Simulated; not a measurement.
**Calculated 17O NMR of the central transition for SrLi2SiO4**

Cell: a Materials Project structure (computed, not necessarily an observed phase), atoms as given.

Space group P3_121 (No. 152); a = 5.0812, c = 12.5812 Å, γ = 120.00°.

| site | Wyckoff | site symmetry | x | y | z |
| --- | --- | --- | --- | --- | --- |
| Li | 6c | 1 | 0.6641 | 0.5920 | 0.7454 |
| Sr | 3b | .2. | 0.4193 | 0.0000 | 0.8333 |
| Si | 3a | .2. | 0.2773 | 0.0000 | 0.3333 |
| O13 | 6c | 1 | 0.5506 | 0.5148 | 0.1064 |
| O19 | 6c | 1 | 0.0666 | 0.7610 | 0.9960 |

One atom of each set is listed.

Computed with an electronic-structure code: DFT, PBE, plane waves and PAW, scalar-relativistic, 420 eV cutoff, Γ-centred 6×6×2 k-points, Fermi–Dirac smearing 0.02 eV.

17O has I = 5/2 and Q = -25.58 mb (Pyykkö 2018); at 14.1 T its Larmor frequency is ν₀ = 81.4 MHz. Only the quadrupole interaction is simulated: positions count from each site's isotropic chemical shift, and J coupling is left out, as are shift anisotropy and dipolar coupling, which fast spinning averages.

(1) Simulate the second-order pattern (fast magic-angle spinning, Gaussian broadening 0.05 kHz) of site O19 (1 Si at 1.66 Å, 2 Li at 1.96–2.04 Å; also 2 Sr at 2.59–2.67 Å).

## Answers

(1) The calculation gives C_Q = -2.62 MHz and η = 0.18, so ν_Q = 0.393 MHz and the centre of gravity lies at -6.27 ppm (-0.511 kHz).

offset (kHz), height and a bar:
```
   -1.330          0 
   -1.297          1 
   -1.264          4 #
   -1.231          7 ##
   -1.198          7 ##
   -1.165          7 ##
   -1.132          7 ##
   -1.100          8 ##
   -1.067          8 ##
   -1.034          8 ##
   -1.001          8 ##
   -0.968          8 ###
   -0.935          9 ###
   -0.902         10 ###
   -0.869         22 #######
   -0.836         43 #############
   -0.803         57 #################
   -0.770         75 #######################
   -0.737         88 ##########################
   -0.704         74 ######################
   -0.671         62 ###################
   -0.638         57 #################
   -0.606         54 ################
   -0.573         52 ################
   -0.540         52 ################
   -0.507         52 ###############
   -0.474         52 ################
   -0.441         54 ################
   -0.408         56 #################
   -0.375         59 ##################
   -0.342         64 ###################
   -0.309         74 ######################
   -0.276         93 ############################
   -0.243        100 ##############################
   -0.210         82 #########################
   -0.177         68 #####################
   -0.145         53 ################
   -0.112         21 ######
   -0.079          2 #
   -0.046          0
```

At O19 V_zz points along its shortest bond, to Si (within 4°).

The run behind this (24 atoms in its input) took 61 s (wall time) on one thread of Arm Neoverse V2. Command: `dft run input.yaml --threads 1 --pin off --max-ram 2560MiB --backend cpu --events-out ev --progress --plain --runs-dir out`. The host was shared, so the time is rough. The program was a development build.
